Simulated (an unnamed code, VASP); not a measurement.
# Li in VASP and in the unnamed code

Contents of INCAR:

```
SYSTEM = Li
PREC = Accurate ; ENCUT = 600
EDIFF = 1E-6 ; ISMEAR = 0
SIGMA = 0.1 ; LREAL = .FALSE.
LASPH = .TRUE. ; NELM = 100
ALGO = Normal ; ISIF = 3
LWAVE = .FALSE. ; LCHARG = .FALSE.
GGA = PE ; IVDW = 12
IBRION = 2 ; NSW = 100
EDIFFG = -0.005
```

File KPOINTS:

```
regular mesh
0
G
  15 15 8
  0 0 0
```

The input POSCAR:

```
Li
1.0
    3.1110000000      0.0000000000      0.0000000000
   -1.5555000000      2.6942050312      0.0000000000
    0.0000000000      0.0000000000      5.0930000000
Li
2
Direct
    0.3333333333      0.6666666667      0.2500000000
    0.6666666667      0.3333333333      0.7500000000
```

Input for the unnamed code:

```yaml
crystal:
  lattice:
    - [3.111, 0.0, 0.0]
    - [-1.5555, 2.6942050312, 0.0]
    - [0.0, 0.0, 5.093]
  atoms:
    - { symbol: Li, position: [0.3333333333, 0.6666666667, 0.25] }
    - { symbol: Li, position: [0.6666666667, 0.3333333333, 0.75] }
basis:
  ecutwfc: 420
kpoints:
  mp_grid: { grid: [15, 15, 8] }
hamiltonian:
  xc: pbe
  dispersion: d3bj
scf:
  occupations: { method: gaussian, width: 0.1 }
output:
  forces: true
  stress: true
  eigenvalues: true
  write_density: true
  write_potential: true
  elf: true
  volumetric_format: npy
relax:
  adjacent_minimum: "off"
  f_tol: 0.005
  max_steps: 80
  cell: { stress_tol: 0.05 }
```

This isn't the form of Li at room conditions, which is bcc.

Alike in both runs: task relaxation of cell and atoms; functional PBE; dispersion D3(BJ); k mesh 15 × 15 × 8; occupations gaussian, width 0.1 eV; no spin polarisation.

```csv
,VASP,unnamed code
version,VASP 6.6.1,unnamed code
potentials or method,"VASP PAW PBE potentials, release 64 (Li_sv)","scalar-relativistic, plane waves, PAW"
plane-wave cutoff (eV),600,420
valence electrons in the cell,6,6
```

|  | VASP | unnamed code | unnamed code less VASP |
| --- | --- | --- | --- |
| gap on the k mesh at the Fermi level, each at its own relaxed structure (eV) | none | none | - |
| relaxed volume (Å³/atom) | 18.02 | 18.29 | +0.278 |
| relaxed cell length with the largest relative difference (Å) | 4.816 | 4.844 | +0.0277 |
| energy change over the relaxation (meV/atom) | -23 | -20 | +3.3 |

A gap of «none» marks a metal or a gap that the smearing closes.

Caveats: the cutoff is under 1.25 times the usual one of these potentials, so pressure, stress and relaxed cells hold a basis-set (Pulay) error (VASP); the volume moved by over 15 % (VASP); the volume moved by -16 % from the deposited cell, more than functionals usually miss; pairwise dispersion overbinds metals, which lowers pressure and volume.

Cost of the runs:

|  | VASP | unnamed code |
| --- | --- | --- |
| wall time | not given | 19 s |
| run on | 1 core | 1 thread |
| processor | Intel Xeon 6975P-C (Granite Rapids) | Arm Neoverse N1 |
| launch command | `mpirun -np 1 vasp_std > vasp.out` | `dft run input.yaml --threads 1 --pin off --max-ram 2560MiB --backend cpu --events-out ev --progress --plain --runs-dir out` |

Each run was timed once on a host shared with other jobs, which can slow it. The unnamed code's time covers its whole relaxation, of 5 steps. The unnamed code was a development build.
